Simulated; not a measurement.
# BaSi, settings compared

input.yaml:

```yaml
crystal:
  lattice:
    - [2.54550864, 6.03925468, 0.0]
    - [2.54550864, -6.03925468, 0.0]
    - [0.0, 0.0, -4.18277493]
  atoms:
    - { symbol: Ba, position: [0.14, 0.86, 0.75] }
    - { symbol: Ba, position: [0.86, 0.14, 0.25] }
    - { symbol: Si, position: [0.438, 0.562, 0.75] }
    - { symbol: Si, position: [0.562, 0.438, 0.25] }
  symmetry: { tolerance: 0.0003 }
kpoints:
  mp_grid: { grid: [4, 4, 4], shift: [0, 0, 0] }
magnetization:
  spin_polarized: false
scf:
  occupations: { method: fermi_dirac }
hamiltonian:
  pseudopotentials: { kind: paw }
  xc: pbe
basis:
  ecutwfc: 420
output:
  forces: true
  stress: true
  eigenvalues: true
```

Run with:

```bash
dft run input.yaml --threads 1 --pin off --max-ram 2560MiB --backend cpu --events-out ev --progress --plain --runs-dir out
```

Origin of the cell: a database entry, scaled a little.

The smearing width isn't typed, so it takes its default of 0.1 eV.

Output of this run (shortened):

```
SCF iter   1: F=—  HF=-13172.440634 eV  Δρ=1.62e-3  dr2=6.79e-3
SCF iter   2: F=—  HF=-13172.440256 eV  Δρ=9.85e-4  dr2=2.34e-3
SCF iter   3: F=—  HF=-13172.440530 eV  Δρ=2.31e-4  dr2=2.30e-4
SCF iter   4: F=—  HF=-13172.440515 eV  Δρ=9.74e-5  dr2=2.06e-5
SCF iter   5: F=—  HF=-13172.440510 eV  Δρ=2.94e-5  dr2=2.93e-6
SCF iter   6: F=—  HF=-13172.440512 eV  Δρ=8.67e-6  dr2=1.55e-7
SCF iter   7: F=-13172.440512 eV  HF=-13172.440512 eV  Δρ=1.56e-6  dr2=4.78e-9
SCF 1 converged in 7 iterations: F = -13172.440512 eV  dr2 = 4.78e-9
SCF converged after 7 iterations
Free energy (F): -13172.440512 eV
Harris-Foulkes:  -13172.440512 eV  (|F-HF|=8.29e-10)
Internal energy: -13172.396544 eV  (E = F + TS)
E sigma→0 (E₀):  -13172.418528 eV
Entropy (-TS):   -0.043968 eV (-10.992 meV/atom)
Fermi energy:    8.018195 eV
--- Per-component energies (eV) ---
  E_band       = -86.656162
  E_kinetic    = 415.442527
  E_local      = -618.778045  (includes V_loc(G=0)·N_el)
  E_nonlocal   = 165.099537
  E_hartree    = 195.938826
  E_xc         = -446.147847
  E_vxc        = -364.364450  (∫ρ·V_xc dr)
  E_paw        = -11476.637381  (= ΣΔE_a)
  E_vpaw       = -75.933629  (= ΣTr[D̂ρ^β])
  E_aug_tail   = 0.000010  (compensation charges beyond the density's cutoff)
  E_ewald      = -1407.314170
  E_smearing   = -0.043968  (= −TS)
  Σ components = -13172.440512   (vs F -13172.440512, Δ=0.00e0)
--- Forces (eV/Å), atoms counted from 1 ---
  atom   1  Ba     0.000000    -0.176009     0.000000
  atom   2  Ba     0.000000     0.176009     0.000000
  atom   3  Si     0.000000     0.493412     0.000000
  atom   4  Si     0.000000    -0.493412     0.000000
  max |Σ_I F_I| component: 1.11e-16 eV/Å
--- Stress (GPa, compression-positive) ---
       -0.726180       0.000000       0.000000
        0.000000      -1.363527       0.000000
        0.000000       0.000000      -0.399874
  P = ⅓ Tr σ = -0.8299 GPa (-8.299 kbar)
```

The same input was run again with these changes:

1. `basis.ecutwfc` 420 → "300 eV"
2. `crystal.symmetry` { tolerance: 0.0003 } → { detect: false }
3. `scf.eigensolver.kind` default → davidson; `basis.precision` default → f64
4. `basis.xc_grid` default → 4; `basis.ecutwfc` 420 → "350 eV"

```
 run        end  SCF iterations  P (GPa)  max force component (eV/Å)  gap on mesh (eV)  moment (μB)  ΔE(σ→0) (meV/atom)
base  converged               7    -0.83                       0.493                 –            –                   0
   1  converged               7    -0.78                       0.484                 –            –               13.73
   2  converged               7    -0.83                       0.493                 –            –                0.00
   3  converged               8    -0.83                       0.493                 –            –                0.00
   4  converged               7    -0.82                       0.491                 –            –                1.97
```

Energies are compared only where functional, datasets, charge and starting cell are the same.

Not properties of the system: run 1 (too coarse or loose: `basis.ecutwfc` = "300 eV").

Caveats of the base run: the k mesh is coarse if the cell is a metal.

Run 1: the cutoff lies below the datasets' advice.
Run 4: the cutoff lies below the datasets' advice.

The base run ran for 3.1 s on 1 thread of Arm Neoverse V2, with other jobs on the host, peak memory 0.37 GiB, from the program's own first density.
